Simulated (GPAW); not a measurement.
Crystal: HfN.

```
Hf N
1.0
     0.00000    2.25600    2.25600
     2.25600    0.00000    2.25600
     2.25600    2.25600    0.00000
Hf N
1 1
Direct
  0.00000 0.00000 0.00000
  0.50000 0.50000 0.50000
```

| Property | Result |
| --- | --- |
| Program | GPAW 26.7.0 |
| Task | relaxation of cell and atoms |
| Functional | revPBE |
| Potentials or basis | the program's PAW data sets (release 1.2.1) made for this functional |
| Cutoff | 800 eV |
| Basis | pw |
| k mesh | 10 × 10 × 10 |
| Occupations | fermi-dirac, width 0.05 eV |
| Spin | no spin polarisation |

At the start: pressure 10.6 GPa; volume 11.48 Å³/atom.

Question: How do energy, volume and symmetry change on relaxing?

Answer: Over 4 steps the energy falls by 15.5 meV/atom and the volume is 11.92 Å³/atom (+3.8 %); space group Fm-3m (No. 225, to 0.05 Å).

The path:
```
step  energy change (eV)  largest force (eV/Å)  pressure (GPa)  volume (Å³)
   1              0.0000                0.0000           10.57        22.96
   2             -0.0203                0.0000            5.76        23.34
   3             -0.0308                0.0000            0.24        23.81
   4             -0.0310                0.0000            0.01        23.84
```

Final structure:
```
Hf N
1.0
     0.00000    2.28420    2.28420
     2.28420    0.00000    2.28420
     2.28420    2.28420    0.00000
Hf N
1 1
Direct
  0.00000 0.00000 0.00000
  0.50000 0.50000 0.50000
```

Caveat: the real-space grid changes only in steps as the cell moves.

Time and hardware: the revPBE cell relaxation behind this (2 atoms in its input) took 63 s of wall time on one thread of Arm Neoverse V2. The host was shared with other jobs, which can slow a run.
